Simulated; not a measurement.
# CaBr₂: do energies and stresses tell the same story?

Computed with an electronic-structure code, DFT PBE, scalar-relativistic, plane waves, PAW.

Plane waves to 420 eV, a k mesh through Γ of 4×4×6 on the computed 6-atom cell and Gaussian smearing (0.02 eV); no spin polarisation.

Relaxed cell: P4_2/mnm, a = 6.862 Å, b = 6.862 Å, c = 4.401 Å, α = 90.00°, β = 90.00°, γ = 90.00°, 6 atoms in the primitive cell. Whether it is the stable form of this composition wasn't checked.

Energies at zero smearing and pressures from the stress tensor, at volumes with shape and atoms relaxed:
```tsv
V (Å³/atom)	E − E(first) (meV/atom)	P (GPa)
30.397	0.00	4.42
31.434	-23.96	3.02
32.470	-39.57	1.84
33.506	-48.15	0.84
34.543	-50.81	0.00
35.579	-48.46	-0.72
36.615	-42.10	-1.27
37.997	-28.52	-1.86
```

Check P = −dE/dV between neighbouring volumes, and get the bulk modulus from the pressures alone.

With 1 eV/Å³ = 160.2 GPa:
| middle V (Å³/atom) | −ΔE/ΔV (GPa) | mean P (GPa) |
| --- | --- | --- |
| 30.916 | 3.704 | 3.720 |
| 31.952 | 2.414 | 2.429 |
| 32.988 | 1.327 | 1.341 |
| 34.024 | 0.410 | 0.420 |
| 35.061 | -0.363 | -0.360 |
| 36.097 | -0.982 | -0.994 |
| 37.306 | -1.575 | -1.563 |

The two differ by 0.02 GPa at most. The mean of two end pressures misses the average over a step by about ΔV² P″/12, up to 0.02 GPa here; with that taken off 0.02 GPa remains. Around V = 34.543 Å³/atom, the two neighbours give B = −V ΔP/ΔV = 34.543 × 1.56 / 2.073 = 26.0 GPa, against B0 = 25.2 GPa from the Birch–Murnaghan fit of the energies.

Wall times with 6 atoms in the input, where recorded: PBE fixed-volume relaxation (7 runs), 26 to 37 s each on one thread (processor not recorded); PBE cell relaxation, 38 s on one thread of Arm Neoverse V1; PBE single point, 79 s on one thread (processor not recorded). The times give a sense of scale, and aren't a controlled comparison. Some hosts were shared, and the program was a development build.
